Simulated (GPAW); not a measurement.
Input of a GPAW 26.7.0 run:

The input run.py:

```python
from ase import Atoms
from ase.filters import FrechetCellFilter
from ase.io import write
from ase.optimize import BFGS
from ase.units import GPa
from gpaw import GPAW, PW, setup_paths

setup_paths.insert(0, '.')

atoms = Atoms(['Nb'],
              cell=[[-1.66395, 1.66395, 1.66395],
                    [1.66395, -1.66395, 1.66395],
                    [1.66395, 1.66395, -1.66395]],
              scaled_positions=[[0.0, 0.0, 0.0]],
              pbc=True)

calc = GPAW(mode=PW(600),
            xc='PBEsol',
            kpts={'size': (11, 11, 11), 'gamma': True},
            occupations={'name': 'fermi-dirac', 'width': 0.05},
            nbands=15,
            convergence={'density': 1e-05, 'forces': 0.0001},
            maxiter=150,
            txt='gpaw.txt')
atoms.calc = calc
opt = BFGS(FrechetCellFilter(atoms, scalar_pressure=2 * GPa), trajectory='relax.traj', logfile='-')
done = opt.run(fmax=0.02, steps=60)
calc.write('gs.gpw')
write('result.traj', atoms)
print('Converged:', done)
print('Cell:', atoms.cell.cellpar().round(4))
print('Volume:', round(atoms.get_volume(), 4))
print(atoms.get_scaled_positions().round(5))
```

Potentials or basis: PAW data sets generated in the run's folder for this functional, pw.

Run with:

```sh
$ gpaw-setup -f PBEsol Nb
$ OMP_NUM_THREADS=1 python run.py
```

Problem. Estimate the relaxed cell.

Solution. a = 2.823 Å, b = 2.823 Å, c = 2.823 Å, α = 109.47°, β = 109.47°, γ = 109.47°.

Problem. What does it give for the band gap on the k mesh?

Solution. None (metal or under the smearing width).

Problem. What does it give for the space group after relaxing (to 0.05 Å)?

Solution. Im-3m (No. 229).

Problem. Estimate the relaxed volume.

Solution. 17.32 Å³/atom.

Final structure:
```yaml
crystal:
  lattice:
    - [-1.62992, 1.62992, 1.62992]
    - [1.62992, -1.62992, 1.62992]
    - [1.62992, 1.62992, -1.62992]
  atoms:
    - { symbol: Nb, position: [0.00000, 0.00000, 0.00000] }
```

Caveat: the real-space grid changes only in steps as the cell moves.

The PBEsol cell relaxation behind this took 26 s on one thread of Arm Neoverse V2. The host was shared with other jobs.
